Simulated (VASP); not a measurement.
A run of VASP 6.6.1 is set up as follows.

File POSCAR:

```
CaClF
1.0
    3.8710820730      0.0000000000      0.0000000000
    0.0000000000      3.8710820730      0.0000000000
    0.0000000000      0.0000000000      6.8518871335
Ca Cl F
2 2 2
Direct
    0.0000000000      0.5000000000      0.8066037326
    0.5000000000      0.0000000000      0.1933962674
    0.5000000000      0.0000000000      0.6460077989
    0.0000000000      0.5000000000      0.3539922011
    0.5000000000      0.5000000000      0.0000000000
    0.0000000000      0.0000000000      0.0000000000
```

INCAR.step1

```
SYSTEM = CaClF
PREC = Accurate
ENCUT = 520
ISMEAR = 0
SIGMA = 0.02
LREAL = .False.
LASPH = .True.
NELM = 100
NBANDS = 33
GGA = PE
ALGO = Normal
EDIFF = 1E-4
LWAVE = .True.
LCHARG = .False.
```

File INCAR.step2:

```
SYSTEM = CaClF
PREC = Accurate
ENCUT = 520
EDIFF = 1E-7
ISMEAR = 0
SIGMA = 0.02
LREAL = .False.
LASPH = .True.
NELM = 100
ALGO = Normal
ISIF = 2
LWAVE = .False.
LCHARG = .False.
METAGGA = R2SCAN
LMIXTAU = .True.
NBANDS = 33
ISTART = 1
```

File KPOINTS:

```
Automatic mesh
0
Gamma
  6 6 4
  0 0 0
```

Potentials or basis: VASP PAW PBE potentials, release 64 (Ca_sv, Cl, F).

Run with:

```console
$ cat potpaw_PBE.64/Ca_sv/POTCAR potpaw_PBE.64/Cl/POTCAR potpaw_PBE.64/F/POTCAR > POTCAR
$ cp INCAR.step1 INCAR
$ mpirun -np 1 vasp_std > vasp.out
$ cp INCAR.step2 INCAR
$ mpirun -np 1 vasp_std > vasp.out
```

Task: Predict the pressure.

Result: 0.3 GPa.

Task: What does it give for the largest force?

Result: 0.092 eV/Å.

Task: Estimate the band gap on the k mesh.

Result: 6.31 eV, indirect (least direct gap 6.32 eV).

Forces on the atoms (eV/Å):
```
Ca   0.000  0.000 -0.092
Ca   0.000  0.000  0.092
Cl   0.000  0.000  0.001
Cl   0.000  0.000 -0.001
F    0.000  0.000  0.000
F    0.000  0.000  0.000
```

Caveat: the PAW data sets were made with another functional, which shifts forces and pressure a little. A k mesh can miss the band edges.

The r2SCAN single point behind this (6 atoms in its input) needed 5.4 min on one MPI rank of Intel Xeon Platinum 8259CL (Skylake/Cascade Lake). The host was shared with other jobs, which can slow a run.
